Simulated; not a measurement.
## Li₃BrO: reading a single point

```
CELL_PARAMETERS angstrom
4.11202 0.00000 0.00000
0.00000 4.11202 0.00000
0.00000 0.00000 4.11202
ATOMIC_POSITIONS crystal
Li 0.50000 0.00000 0.00000
Li 0.00000 0.50000 0.00000
Li 0.00000 0.00000 0.50000
Br 0.50000 0.50000 0.50000
O 0.00000 0.00000 0.00000
```

The numbers come from plane-wave PAW DFT: PBE, no spin polarisation, 420 eV, 6×6×6 Γ-centred k points, fermi-dirac occupations (width 0.1 eV). Nothing was relaxed.

- Formation energy: -1.68 eV an atom against the elements' usual phases (free molecules for gases, crystals otherwise, with no correction for O₂ or N₂), so it is bound against them; other compounds may still compete. Relaxing would lower it.
- Electronic structure: The gap is 3.85 eV, indirect (the least direct gap found is 4.22 eV). A semilocal functional usually gives too small a gap.
- Charges: Bader charges in e: Li +0.89, Br -0.95, O -1.71. In the mean Li gives up most and O takes most.
- Band edges: Within 0.7 eV of the edges, the states project mainly on O p (81 %) and Br p (13 %) below the gap and on Li s (50 %) and Br s (16 %) above it.

Origin: a database entry at a rescaled volume.

Time and hardware: the run behind this (5 atoms in its input) took 25 s on one thread (processor not recorded). The program was a development build.
